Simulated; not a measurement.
Space group P-3m1 (No. 164). a = 4.790 Å, b = 4.790 Å, c = 7.731 Å, α = 90.00°, β = 90.00°, γ = 120.00°
```csv
atom,site,symmetry,x,y,z
Ca,1a,-3m.,0.0000,0.0000,0.0000
Mg,2d,3m.,0.3333,0.6667,0.6280
Bi,2d,3m.,0.3333,0.6667,0.2395
```

Equation of state of this CaMg2Bi2 structure (not necessarily the ground state), with shape and atoms relaxed at each volume where symmetry leaves them free. Computed with DFT PBE, scalar-relativistic, plane waves, PAW.

Cutoff 420 eV; k points 9×9×6 on the computed 5-atom cell (Γ-centred); Gaussian smearing, width 0.02 eV; no spin polarisation.

| V (Å³/atom) | E − E(largest V) (meV/atom) | P (GPa) | gap on mesh (eV) |
| --- | --- | --- | --- |
| 27.037 | 31.52 | 5.82 | 0.63 |
| 27.959 | 3.43 | 4.00 | 0.66 |
| 28.881 | -14.99 | 2.45 | 0.67 |
| 29.802 | -25.16 | 1.13 | 0.55 |
| 30.724 | -28.30 | 0.00 | 0.44 |
| 31.646 | -25.43 | -0.97 | 0.34 |
| 32.568 | -17.41 | -1.80 | 0.24 |
| 33.797 | 0.00 | -2.71 | 0.13 |

Task: Fit a third-order Birch–Murnaghan equation to E(V).

Result: V0 = 30.72 Å³/atom, B0 = 35 GPa, B0' = 4.2.

Spin-orbit coupling is left out, which matters for the bands of heavy elements.

Cost: 8 runs of about 10 core-minutes in all, on Arm Neoverse V2 (shared hosts).